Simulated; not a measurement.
## CaF2 under strains and displacements

Theory: DFT PBE, scalar-relativistic, plane waves, PAW.

Cutoff 420 eV; k points 8×8×8 on the computed 3-atom cell (Γ-centred); Gaussian smearing, width 0.02 eV; no spin polarisation.

Reference cell:

```
Ca F
1.0
     0.00000    2.73125    2.73125
     2.73125    0.00000    2.73125
     2.73125    2.73125    0.00000
Ca F
1 2
Cartesian
  0.0000 0.0000 0.0000
  1.3656 1.3656 1.3656
  4.0969 4.0969 4.0969
```

Each variant moves atoms of this cell by the vectors given, if any (Å), and then applies a symmetric strain (tensor components, Cartesian axes). The reference cell isn't relaxed at this level. Energies are per atom at zero smearing, counted from the lowest variant. Pressure is positive in compression.

1. no strain; moves: F3 (0.090, 0.000, 0.000)
2. strain (xx yy zz yz xz xy, %) 3.35 3.35 3.35 0.00 0.00 0.00
3. strain (xx yy zz yz xz xy, %) -2.43 -2.43 -2.43 0.00 0.00 0.00
4. no strain; moves: F3 (0.002, 0.120, 0.089)
5. no strain; moves: F2 (0.000, 0.000, 0.150)
6. no strain; moves: Ca1 (0.048, -0.368, -0.054)
7. strain (xx yy zz yz xz xy, %) 1.85 2.07 2.73 0.02 -1.00 0.81; moves: Ca1 (-0.150, -0.015, -0.020); F2 (0.087, 0.009, -0.118); F3 (0.062, 0.006, 0.138)

**Question.** Order the variants by energy, lowest first.

**Answer.** 1 (0.0 meV/atom), 2 (7.9 meV/atom), 5 (11.2 meV/atom), 4 (11.4 meV/atom), 3 (28.1 meV/atom), 7 (61.5 meV/atom), 6 (101.3 meV/atom). Neighbours within 1 meV/atom are level.

**Question.** Order them by pressure, highest first.

**Answer.** 3 (9.72 GPa), 6 (7.79 GPa), 4 (2.80 GPa), 5 (2.79 GPa), 1 (2.40 GPa), 7 (-0.20 GPa), 2 (-4.77 GPa).

Run times: 7 timed runs behind this (PBE single point; inputs of 3 atoms) took 2.1 to 28 s of wall time each (median 9.7 s), on one thread (processor not recorded). Launch command: `dft run input.yaml --threads 1 --pin off --max-ram 1331MiB --backend cpu --events-out ev --progress --plain --runs-dir out`. The program was a development build.
